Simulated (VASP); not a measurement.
# Cu2O (Cuprite) (Pn-3m) in VASP: notebook

The runs below take Cu2O (Cuprite) through relaxation of cell and atoms, single point, with PW91, PBE, PBE+D3, PBE+D3(BJ), PBE+D4.

Program: VASP 6.6.1. These are calculated values, not measurements. Logs are shortened: lines on timing, memory, paths and dates and some standing lists are left out, and cuts for length are marked.

**What was measured.**

From “Importance of surface oxygen vacancies for ultrafast hot carrier relaxation and transport in Cu2O”, 2021, arxiv:2103.03167, for a bulk crystal of Cu2O: band gap 2.17 eV (direct).

How close the calculation comes is told below.

## Step 1: The structure

Symmetry: Pn-3m, No. 224, cubic system. The conventional cell has a = 4.260 Å, b = 4.260 Å, c = 4.260 Å, α = 90.00°, β = 90.00°, γ = 90.00°. Around Cu (site symmetry -3m) lie 2 O at 1.84 Å. O (site symmetry -43m) is surrounded by 4 Cu at 1.84 Å.

## Step 2: Relaxation of cell and atoms, PW91 (volume scaled by 1.15)

INCAR reads:

```
SYSTEM = Cu2O
PREC = Accurate
ENCUT = 600
EDIFF = 1E-6
ISMEAR = -1
SIGMA = 0.05
LREAL = .FALSE.
LASPH = .TRUE.
NELM = 60
ALGO = Fast
ISIF = 3
LWAVE = .FALSE.
LCHARG = .FALSE.
GGA = 91
IBRION = 2
NSW = 40
EDIFFG = -0.01
```

KPOINTS reads:

```
Automatic mesh
0
G
  6 6 6
  0 0 0
```

POSCAR reads:

```
Cu2O
1.0
    4.4631574965      0.0000000000      0.0000000000
    0.0000000000      4.4631574965      0.0000000000
    0.0000000000      0.0000000000      4.4631574965
Cu O
4 2
Direct
    0.7500000000      0.2500000000      0.7500000000
    0.7500000000      0.7500000000      0.2500000000
    0.2500000000      0.7500000000      0.7500000000
    0.2500000000      0.2500000000      0.2500000000
    0.5000000000      0.5000000000      0.5000000000
    0.0000000000      0.0000000000      0.0000000000
```

Potentials or basis: VASP PAW PBE potentials, release 64 (Cu, O).

Run with:

```bash
cat potpaw_PBE.64/Cu/POTCAR potpaw_PBE.64/O/POTCAR > POTCAR
mpirun -np 1 vasp_std > vasp.out
```

OUTCAR:

```text
SYSTEM = Cu2O
   PREC = Accurate
   ENCUT = 600
   EDIFF = 1E-6
   ISMEAR = -1
   LREAL = .FALSE.
   LASPH = .TRUE.
   NELM = 60
   ISIF = 3
   GGA = 91
   IBRION = 2
   NSW = 40
   EDIFFG = -0.01

 ion  position               nearest neighbor table
   1  0.750  0.250  0.750-   5 1.93   6 1.93
   2  0.750  0.750  0.250-   5 1.93   6 1.93
   3  0.250  0.750  0.750-   5 1.93   6 1.93
   4  0.250  0.250  0.250-   5 1.93   6 1.93
   5  0.500  0.500  0.500-   1 1.93   2 1.93   3 1.93   4 1.93
   6  0.000  0.000  0.000-   1 1.93   2 1.93   3 1.93   4 1.93

  LATTYP: Found a simple cubic cell.
 ALAT       =     4.4631574965

  Lattice vectors:

 A1 = (   4.4631574965,   0.0000000000,   0.0000000000)
 A2 = (   0.0000000000,   4.4631574965,   0.0000000000)
 A3 = (   0.0000000000,   0.0000000000,   4.4631574965)

Analysis of symmetry for initial positions (statically):
=====================================================================
 Subroutine PRICEL returns:
 Original cell was already a primitive cell.

 Routine SETGRP: Setting up the symmetry group for a
 simple cubic supercell.

 Subroutine GETGRP returns: Found 48 space group operations
 (whereof 24 operations were pure point group operations)
 out of a pool of 48 trial point group operations.

The static configuration has the point symmetry T_d .
 The point group associated with its full space group is O_h .

Analysis of symmetry for dynamics (positions and initial velocities):
=====================================================================
 Subroutine PRICEL returns:
 Original cell was already a primitive cell.

 Routine SETGRP: Setting up the symmetry group for a
 simple cubic supercell.

 Subroutine GETGRP returns: Found 48 space group operations
 (whereof 24 operations were pure point group operations)
 out of a pool of 48 trial point group operations.

The dynamic configuration has the point symmetry T_d .
 The point group associated with its full space group is O_h .

 Subroutine INISYM returns: Found 48 space group operations
 (whereof 24 operations are pure point group operations),
 and found     1 'primitive' translations

----------------------------------------------------------------------------------------

                                     Primitive cell

  volume of cell :      88.9051

  direct lattice vectors                    reciprocal lattice vectors
     4.463157497  0.000000000  0.000000000     0.224056624  0.000000000  0.000000000
     0.000000000  4.463157497  0.000000000     0.000000000  0.224056624  0.000000000
     0.000000000  0.000000000  4.463157497     0.000000000  0.000000000  0.224056624

  length of vectors
     4.463157497  4.463157497  4.463157497     0.224056624  0.224056624  0.224056624

  position of ions in fractional coordinates (direct lattice)
     0.750000000  0.250000000  0.750000000
     0.750000000  0.750000000  0.250000000
     0.250000000  0.750000000  0.750000000
     0.250000000  0.250000000  0.250000000
     0.500000000  0.500000000  0.500000000
     0.000000000  0.000000000  0.000000000

  ion indices of the primitive-cell ions
   primitive index   ion index
                 1           1
                 2           2
                 3           3
                 4           4
                 5           5
                 6           6

----------------------------------------------------------------------------------------

 KPOINTS: Automatic mesh

Automatic generation of k-mesh.
 Grid dimensions read from file:
 generate k-points for:    6    6    6

 Generating k-lattice:

  Cartesian coordinates                     Fractional coordinates (reciprocal lattice)
     0.037342771  0.000000000  0.000000000     0.166666667  0.000000000  0.000000000
     0.000000000  0.037342771  0.000000000     0.000000000  0.166666667  0.000000000
     0.000000000  0.000000000  0.037342771     0.000000000  0.000000000  0.166666667

  Length of vectors
     0.037342771  0.037342771  0.037342771

  Shift w.r.t. Gamma in fractional coordinates (k-lattice)
     0.000000000  0.000000000  0.000000000

 Subroutine IBZKPT returns following result:
 ===========================================

 Found     20 irreducible k-points:

 Following reciprocal coordinates:
            Coordinates               Weight
  0.000000  0.000000  0.000000      1.000000
  0.166667  0.000000  0.000000      6.000000
  0.333333  0.000000  0.000000      6.000000
  0.500000  0.000000  0.000000      3.000000
  0.166667  0.166667  0.000000     12.000000
  0.333333  0.166667  0.000000     24.000000
[... 12 lines left out ...]
  0.500000  0.500000  0.333333      6.000000
  0.500000  0.500000  0.500000      1.000000
   k-points           NKPTS =     20   k-points in BZ     NKDIM =     20   number of bands    NBANDS=     33
   number of dos      NEDOS =    301   number of ions     NIONS =      6
   total plane-waves  NPLWV =  46656
   dimension x,y,z NGX =    36 NGY =   36 NGZ =   36
   dimension x,y,z NGXF=    72 NGYF=   72 NGZF=   72
   ions per type =               4   2
   NGX,Y,Z   is equivalent  to a cutoff of  13.41, 13.41, 13.41 a.u.
   NGXF,Y,Z  is equivalent  to a cutoff of  26.82, 26.82, 26.82 a.u.
 SYSTEM =  Cu2O
   PREC   = accura    normal or accurate (medium, high low for compatibility)
   ISTART =      0    job   : 0-new  1-cont  2-samecut
   ICHARG =      2    charge: 1-file 2-atom 10-const
   ISPIN  =      1    spin polarized calculation?
   LNONCOLLINEAR =      F non collinear calculations
   LSORBIT =      F    spin-orbit coupling
   LASPH  =      T    aspherical Exc in radial PAW
   ENCUT  =  600.0 eV  44.10 Ry    6.64 a.u.   8.91  8.91  8.91*2*pi/ulx,y,z
   NELM   =     60;   NELMIN=  2; NELMDL= -5     # of ELM steps
   EDIFF  = 0.1E-05   stopping-criterion for ELM
   LREAL  =      F    real-space projection
   EDIFFG = -.1E-01   stopping-criterion for IOM
   NSW    =     40    number of steps for IOM
   IBRION =      2    ionic relax: 0-MD 1-quasi-New 2-CG
   NFREE  =      1    steps in history (QN), initial steepest desc. (CG)
   ISIF   =      3    stress and relaxation
   ISYM   =      2    0-nonsym 1-usesym 2-fastsym
   POTIM  = 0.5000    time-step for ionic-motion
   TEBEG  =    0.0;   TEEND  =   0.0 temperature during run
   PSTRESS=    0.0 pullay stress
   NELECT =      56.0000    total number of electrons
   NUPDOWN=      -1.0000    fix difference up-down
   EMIN   =  10.00;   EMAX   =-10.00  energy-range for DOS
   EFERMI =   0.00;   METHOD = LEGACY
   ISMEAR =    -1;   SIGMA  =   0.05  broadening in eV -4-tet -1-fermi 0-gaus
   EFERMI_NEDOS =   21; number of points for ismear=-14 and -15
   IALGO  =     68    algorithm
   IMIX   =      4    mixing-type and parameters
     AMIX     =   0.40;   BMIX     =  1.00
     AMIX_MAG =   1.60;   BMIX_MAG =  1.00
  volume/ion in A,a.u.               =      14.82        99.99
  Fermi-wavevector in a.u.,A,eV,Ry     =   1.403337  2.651922 26.794696  1.969355
  Thomas-Fermi vector in A             =   2.526009
   LORBIT       =      0    0 simple, 1 ext, 2 COOP (PROOUT), +10 PAW based schemes
   GGA     = 91    functional components
   LHFCALC =     F    Hartree Fock is set to
   AEXX    =    0.0000 exact exchange contribution
   IVDW    =     0    specifies the selected vdW correction
   LEPSILON=     F    determine dielectric tensor
   LRPA    =     F    only Hartree local field effects (RPA)
 conjugate gradient relaxation of ions
 non-spin polarized calculation
 RMM-DIIS sequential band-by-band and
  energy-cutoff  :      600.00
  volume of cell :       88.91
 maximum number of plane-waves:      3016
 NGX is ok and might be reduce to    36
   NGX = 17   NGY = 17   NGZ = 17

--------------------------------------- Ionic step        1  -------------------------------------------

 number of electron      56.0000085 magnetization

 Free energy of the ion-electron system (eV)
  ---------------------------------------------------
  ext. energy  EPLUGINS =         0.00000000
  ---------------------------------------------------
  free energy    TOTEN  =       -27.23117145 eV

  energy without entropy =      -27.23046197  energy(sigma->0) =      -27.23081671

------------------------ aborting loop because EDIFF is reached ----------------------------------------

  FORCE on cell =-STRESS in cart. coord.  units (eV):
  Direction    XX          YY          ZZ          XY          YZ          ZX
  --------------------------------------------------------------------------------------
  -------------------------------------------------------------------------------------
  Total       -5.2627504     -5.2627504     -5.2627504     -0.0000000     -0.0000000      0.0000000
  in kB      -94.8411289    -94.8411289    -94.8411289     -0.0000000     -0.0000000      0.0000000
  external PRESSURE =     -94.8411289 kB  Pullay stress =       0.0000000 kB
[... 25 lines left out ...]
  energy  without entropy=      -27.2304619728  energy(sigma->0) =      -27.23081671

--------------------------------------- Ionic step        2  -------------------------------------------

 number of electron      55.9999969 magnetization

 E-fermi :   4.8901     XC(G=0): -11.0481

 val. band max:        4.5727622152   @ k =   0.0000   0.0000   0.0000
 cond. band min:       5.1096863697   @ k =   0.0000   0.0000   0.0000
 fundamental gap:      0.5369241545
 Fermi energy:         4.8901128308

 k-point     1 :       0.0000    0.0000    0.0000
  band No.  band energies     occupation
      1     -15.4407      2.00000
      2     -14.7185      2.00000
      3      -2.5726      2.00000
      4      -2.5726      2.00000
      5      -2.5726      2.00000
      6      -0.2082      2.00000
[... 866 lines left out ...]
  energy  without entropy=      -27.5349392885  energy(sigma->0) =      -27.53500291

--------------------------------------- Ionic step        6  -------------------------------------------

 number of electron      55.9999966 magnetization

 Free energy of the ion-electron system (eV)
  ---------------------------------------------------
  ext. energy  EPLUGINS =         0.00000000
  ---------------------------------------------------
  free energy    TOTEN  =       -27.53507941 eV

  energy without entropy =      -27.53495250  energy(sigma->0) =      -27.53501595

 E-fermi :   4.6295     XC(G=0): -10.9337

 val. band max:        4.3345858433   @ k =   0.0000   0.0000   0.0000
 cond. band min:       4.8245474534   @ k =   0.0000   0.0000   0.0000
 fundamental gap:      0.4899616101
 Fermi energy:         4.6295201521

 k-point     1 :       0.0000    0.0000    0.0000
  band No.  band energies     occupation
      1     -15.5042      2.00000
      2     -14.8219      2.00000
      3      -2.6288      2.00000
      4      -2.6288      2.00000
      5      -2.6288      2.00000
      6      -0.3131      2.00000
[... 742 lines left out ...]
  FREE ENERGIE OF THE ION-ELECTRON SYSTEM (eV)
  ---------------------------------------------------
  free  energy   TOTEN  =       -27.5350794088 eV

  energy  without entropy=      -27.5349524984  energy(sigma->0) =      -27.53501595

 reached required accuracy - stopping structural energy minimisation
```

It took 3.2 min on 1 thread of AMD EPYC 9R45 (Zen 5), shared host; peak memory 0.21 GiB.

Results:

```
Free energy                            : -27.5351 eV
Relaxed volume                         : 13.30 Å³/atom
Relaxed cell                           : a = 4.305 Å, b = 4.305 Å, c = 4.305 Å, α = 90.00°, β = 90.00°, γ = 90.00°
Space group after relaxing (to 0.05 Å) : Pn-3m (No. 224)
Energy gained by relaxing              : 50.7 meV/atom
Ionic steps                            : 6
Pressure after relaxing                : -0.1 GPa
Band gap on the k mesh                 : 0.49 eV, direct
```

The path:
| step | energy change (eV) | largest force (eV/Å) | pressure (GPa) | volume (Å³) |
| --- | --- | --- | --- | --- |
| 1 | 0.0000 | 0.0000 | -9.48 | 88.91 |
| 2 | -0.2925 | 0.0000 | 2.28 | 78.09 |
| 3 | -0.3040 | 0.0000 | 0.13 | 79.63 |
| 4 | -0.3039 | 0.0000 | -0.21 | 79.81 |
| 5 | -0.3039 | 0.0000 | -0.22 | 79.80 |
| 6 | -0.3039 | 0.0000 | -0.09 | 79.79 |

Final structure:
```cif
data_structure
_symmetry_space_group_name_H-M 'P 1'
_symmetry_Int_Tables_number 1
_cell_length_a 4.3051
_cell_length_b 4.3051
_cell_length_c 4.3051
_cell_angle_alpha 90.000
_cell_angle_beta 90.000
_cell_angle_gamma 90.000
_cell_volume 79.79
loop_
_atom_site_label
_atom_site_type_symbol
_atom_site_fract_x
_atom_site_fract_y
_atom_site_fract_z
_atom_site_occupancy
Cu1 Cu 0.75000 0.25000 0.75000 1
Cu2 Cu 0.75000 0.75000 0.25000 1
Cu3 Cu 0.25000 0.75000 0.75000 1
Cu4 Cu 0.25000 0.25000 0.25000 1
O1 O 0.50000 0.50000 0.50000 1
O2 O 0.00000 0.00000 0.00000 1
```

Caveat: the PAW data sets were made with another functional, which shifts forces and pressure a little.

## Step 3: Single point, PBE

INCAR reads:

```
SYSTEM = Cu2O
PREC = Accurate
ENCUT = 520
EDIFF = 1E-6
ISMEAR = 0
SIGMA = 0.014
LREAL = .False.
LASPH = .True.
NELM = 80
ALGO = Fast
ISIF = 2
LWAVE = .False.
LCHARG = .False.
GGA = PE
```

KPOINTS reads:

```
Automatic mesh
0
Gamma
  6 6 6
  0 0 0
```

POSCAR, as its differences from that of step 2:

```diff
@@ -2,5 +2,5 @@
 1.0
-    4.4631574965      0.0000000000      0.0000000000
-    0.0000000000      4.4631574965      0.0000000000
-    0.0000000000      0.0000000000      4.4631574965
+    4.2600000000      0.0000000000      0.0000000000
+    0.0000000000      4.2600000000      0.0000000000
+    0.0000000000      0.0000000000      4.2600000000
 Cu O
```

Potentials or basis: VASP PAW PBE potentials, release 64 (Cu, O).

Run with:

```bash
cat potpaw_PBE.64/Cu/POTCAR potpaw_PBE.64/O/POTCAR > POTCAR
mpirun -np 1 vasp_std > vasp.out
```

OUTCAR:

```text
SYSTEM = Cu2O
   PREC = Accurate
   ENCUT = 520
   EDIFF = 1E-6
   ISMEAR = 0
   LREAL = .False.
   LASPH = .True.
   NELM = 80
   ISIF = 2
   GGA = PE

 ion  position               nearest neighbor table
   1  0.750  0.250  0.750-   5 1.84   6 1.84
   2  0.750  0.750  0.250-   5 1.84   6 1.84
   3  0.250  0.750  0.750-   5 1.84   6 1.84
   4  0.250  0.250  0.250-   5 1.84   6 1.84
   5  0.500  0.500  0.500-   1 1.84   2 1.84   3 1.84   4 1.84
   6  0.000  0.000  0.000-   1 1.84   2 1.84   3 1.84   4 1.84

  LATTYP: Found a simple cubic cell.
 ALAT       =     4.2600000000

  Lattice vectors:

 A1 = (   4.2600000000,   0.0000000000,   0.0000000000)
 A2 = (   0.0000000000,   4.2600000000,   0.0000000000)
 A3 = (   0.0000000000,   0.0000000000,   4.2600000000)

Analysis of symmetry for initial positions (statically):
=====================================================================
 Subroutine PRICEL returns:
 Original cell was already a primitive cell.

 Routine SETGRP: Setting up the symmetry group for a
 simple cubic supercell.

[... 175 lines left out ...]

 val. band max:        4.7747186403   @ k =   0.0000   0.0000   0.0000
 cond. band min:       5.3135152731   @ k =   0.0000   0.0000   0.0000
 fundamental gap:      0.5387966328
 Fermi energy:         4.8809239127

 k-point     1 :       0.0000    0.0000    0.0000
  band No.  band energies     occupation
      1     -15.3849      2.00000
      2     -14.6465      2.00000
      3      -2.4724      2.00000
      4      -2.4724      2.00000
      5      -2.4724      2.00000
      6      -0.0895      2.00000
[... 709 lines left out ...]
     32       9.6708      0.00000
     33       9.6728      0.00000

------------------------ aborting loop because EDIFF is reached ----------------------------------------

  FORCE on cell =-STRESS in cart. coord.  units (eV):
  Direction    XX          YY          ZZ          XY          YZ          ZX
  --------------------------------------------------------------------------------------
  -------------------------------------------------------------------------------------
  Total        1.9675455      1.9675455      1.9675455     -0.0000000     -0.0000000     -0.0000000
  in kB       40.7761829     40.7761829     40.7761829     -0.0000000     -0.0000000     -0.0000000
  external PRESSURE =      40.7761829 kB  Pullay stress =       0.0000000 kB

 VOLUME and BASIS-vectors are now :
 -----------------------------------------------------------------------------
  energy-cutoff  :      520.00
  volume of cell :       77.31
      direct lattice vectors                 reciprocal lattice vectors
     4.260000000  0.000000000  0.000000000     0.234741784  0.000000000  0.000000000
     0.000000000  4.260000000  0.000000000     0.000000000  0.234741784  0.000000000
     0.000000000  0.000000000  4.260000000     0.000000000  0.000000000  0.234741784

 POSITION                                       TOTAL-FORCE (eV/Angst)
 -----------------------------------------------------------------------------------
      3.19500      1.06500      3.19500        -0.000000     -0.000000      0.000000
      3.19500      3.19500      1.06500         0.000000     -0.000000      0.000000
      1.06500      3.19500      3.19500        -0.000000      0.000000      0.000000
      1.06500      1.06500      1.06500         0.000000      0.000000     -0.000000
      2.13000      2.13000      2.13000        -0.000000     -0.000000     -0.000000
      0.00000      0.00000      0.00000        -0.000000     -0.000000     -0.000000
 -----------------------------------------------------------------------------------
    total drift:                               -0.000000      0.000000      0.000000

  FREE ENERGIE OF THE ION-ELECTRON SYSTEM (eV)
  ---------------------------------------------------
  free  energy   TOTEN  =       -27.2536133401 eV

  energy  without entropy=      -27.2536133401  energy(sigma->0) =      -27.25361334
```

OSZICAR:

```text
N       E                     dE             d eps       ncg     rms          rms(c)
DAV:   1     0.527686436652E+03    0.52769E+03   -0.25624E+04  1320   0.267E+03
DAV:   2     0.602803467666E+02   -0.46741E+03   -0.45645E+03  1339   0.480E+02
DAV:   3    -0.273703238825E+02   -0.87651E+02   -0.84776E+02  1912   0.227E+02
DAV:   4    -0.333061123784E+02   -0.59358E+01   -0.58630E+01  2028   0.654E+01
DAV:   5    -0.333787014626E+02   -0.72589E-01   -0.72457E-01  1891   0.924E+00    0.185E+01
RMM:   6    -0.295959846487E+02    0.37827E+01   -0.57745E+01  1493   0.980E+01    0.116E+01
RMM:   7    -0.271945767831E+02    0.24014E+01   -0.18217E+01  1428   0.581E+01    0.327E+00
RMM:   8    -0.272941909200E+02   -0.99614E-01   -0.17891E+00  1589   0.591E+00    0.237E+00
RMM:   9    -0.273848584116E+02   -0.90667E-01   -0.12671E+00  1587   0.887E+00    0.242E+00
RMM:  10    -0.272484279344E+02    0.13643E+00   -0.47378E-01  1543   0.605E+00    0.160E-01
RMM:  11    -0.272559744910E+02   -0.75466E-02   -0.77637E-02  1790   0.139E+00    0.304E-01
RMM:  12    -0.272540993376E+02    0.18752E-02   -0.35753E-03  1742   0.479E-01    0.179E-01
RMM:  13    -0.272540968985E+02    0.24391E-05   -0.90874E-03  1681   0.699E-01    0.149E-01
RMM:  14    -0.272536397424E+02    0.45716E-03   -0.10813E-03  1567   0.266E-01    0.590E-02
RMM:  15    -0.272536121722E+02    0.27570E-04   -0.55755E-04  1953   0.127E-01    0.584E-03
RMM:  16    -0.272536138575E+02   -0.16854E-05   -0.16637E-05  1386   0.283E-02    0.723E-03
RMM:  17    -0.272536135950E+02    0.26248E-06   -0.22227E-05  1369   0.266E-02    0.705E-03
RMM:  18    -0.272536133401E+02    0.25496E-06   -0.10841E-06   918   0.960E-03
   1 F= -.27253613E+02 E0= -.27253613E+02  d E =-.111448E-28
```

Wall time 32 s (1 thread of Intel Xeon Platinum 8488C (Sapphire Rapids), shared host); peak memory 0.18 GiB.

What came out:

* Free energy: -27.2536 eV
* Pressure: 4.1 GPa
* Band gap on the k mesh: 0.54 eV, direct

Levels at points of the mesh, in eV from the valence-band top:
```tsv
k point	band 26	band 27	band 28	band 29	band 30	band 31
(0.00, 0.00, 0.00)	0.00	0.00	0.00	0.54	1.25	1.25
(0.50, 0.00, 0.00)	-1.20	-0.39	-0.39	2.27	2.27	4.24
(0.50, 0.50, 0.00)	-1.21	-0.65	-0.65	1.92	1.92	3.86
(0.50, 0.50, 0.50)	-0.57	-0.57	-0.57	2.46	2.46	2.46
```

(Part 1 of 2 ends here.)
